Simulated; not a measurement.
# TlI: what symmetry allows forces and stress to be

```
CELL_PARAMETERS angstrom
4.26059 0.04752 0.08396
0.04752 4.29162 0.04752
0.08396 0.04752 4.26059
ATOMIC_POSITIONS crystal
Tl 0.95789 0.00036 0.95789
I 0.54211 0.49964 0.54211
```

Level of theory: DFT PBEsol, scalar-relativistic, plane waves, PAW.

Settings: cutoff 420 eV, Γ-centred mesh 6×6×6 on the computed 2-atom cell, Gaussian smearing of 0.02 eV; no spin polarisation.

This distorted cell has space group Cm, with 2 operations.

Problem. Without a calculation: in which directions can each atom feel a force?

Solution. A force must be left unchanged by every operation that keeps its atom in place, so it lies in the space that those operations leave fixed. Atoms that the group maps onto each other feel forces of one size.
```
atom site symmetry operations at the site equivalent to atom allowed force (Cartesian)
 Tl1              m                       2                   1  in the plane normal to (0.71, 0.00, -0.71)
  I2              m                       2                   2  in the plane normal to (0.71, 0.00, -0.71)
```

That leaves 4 independent force components of 6, tied by 2 conditions that the forces sum to zero, so 2 remain. A relaxation in this cell that keeps the symmetry moves the atoms in these directions alone.

Problem. And the stress tensor?

Solution. It must be invariant under the point group, which leaves 4 independent components: xx = zz, yz = xy.

Problem. Do the computed values obey this?

Solution. Yes. Forces (eV/Å):
```
Tl1  0.079 -0.045  0.079
I2  -0.079  0.045 -0.079
```

Stress (GPa, compression positive, xx yy zz yz xz xy): -0.67 -0.95 -0.67 -0.20 0.44 -0.20. The program imposes the same operations on density, forces and stress, so this confirms the analysis and is no independent test of the calculation.

Spin–orbit coupling is left out, which can shift energies with elements as heavy as these.

Run time: the PBEsol single point behind this (2 atoms in its input) took 17 s of wall time on one thread (processor not recorded). The command was `dft run input.yaml --threads 1 --pin off --max-ram 1331MiB --backend cpu --events-out ev --progress --plain --runs-dir out`. The program was a development build.
